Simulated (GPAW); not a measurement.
Crystal: GaN.

```
Ga N
1.0
     3.18000    0.00000    0.00000
    -1.59000    2.75396    0.00000
     0.00000    0.00000    5.16600
Ga N
2 2
Direct
  0.66667 0.33333 0.50000
  0.33333 0.66667 0.00000
  0.66667 0.33333 0.87500
  0.33333 0.66667 0.37500
```

- Program: GPAW 26.7.0
- Task: relaxation of cell and atoms
- Functional: TPSS
- Dispersion: D3
- Potentials or basis: GPAW PAW data sets (gpaw-data 1.2.1)
- Cutoff: 800 eV
- Basis: pw
- k mesh: 7 × 7 × 4
- Occupations: fermi-dirac, width 0.05 eV
- Spin: no spin polarisation

At the start: pressure 10.1 GPa; volume 11.31 Å³/atom.

Task: How do energy, volume and symmetry change on relaxing?

Result: Over 18 steps the energy falls by 17.8 meV/atom and the volume is 11.83 Å³/atom (+4.6 %); space group P6_3mc (No. 186, to 0.05 Å).

The path:
| step | energy change (eV) | largest force (eV/Å) | pressure (GPa) | volume (Å³) |
| --- | --- | --- | --- | --- |
| 1 | 0.0000 | 0.1661 | 10.14 | 45.24 |
| 2 | -0.0164 | 0.1011 | 8.83 | 45.49 |
| 3 | -0.0406 | 0.0048 | 6.45 | 45.95 |
| 4 | -0.0616 | 0.0762 | 3.42 | 46.57 |
| 5 | -0.0703 | 0.1008 | 0.19 | 47.30 |
| 6 | -0.0680 | 0.0423 | -2.57 | 47.97 |
| 7 | -0.0682 | 0.0395 | -2.51 | 47.95 |
| 8 | -0.0687 | 0.0337 | -2.37 | 47.92 |
| 9 | -0.0693 | 0.0256 | -2.17 | 47.87 |
| 10 | -0.0699 | 0.0157 | -1.91 | 47.80 |
| 11 | -0.0706 | 0.0052 | -1.60 | 47.72 |
| 12 | -0.0710 | 0.0057 | -1.24 | 47.64 |
| 13 | -0.0712 | 0.0138 | -0.85 | 47.54 |
| 14 | -0.0713 | 0.0184 | -0.38 | 47.43 |
| 15 | -0.0710 | 0.0153 | 0.14 | 47.30 |
| 16 | -0.0711 | 0.0149 | 0.14 | 47.30 |
| 17 | -0.0711 | 0.0140 | 0.14 | 47.31 |
| 18 | -0.0711 | 0.0126 | 0.13 | 47.31 |

Final structure:
```
Ga N
1.0
     3.22546    0.00000    0.00000
    -1.61273    2.79333    0.00000
     0.00000    0.00000    5.25053
Ga N
2 2
Cartesian
  1.6127 0.9311 2.6216
  0.0000 1.8622 -0.0037
  1.6127 0.9311 4.5979
  0.0000 1.8622 1.9724
```

Caveat: the data sets keep Ga 3d, Li 1s and Be 1s frozen, and some such compounds lay over 1.5 % in volume off other programs; the real-space grid changes only in steps as the cell moves; the PAW data sets were made with another functional, which shifts forces and pressure a little.

The TPSS+D3 cell relaxation behind this (4 atoms in its input) needed 15 min on one thread of Intel Xeon 6975P-C (Granite Rapids). The host was shared with other jobs.
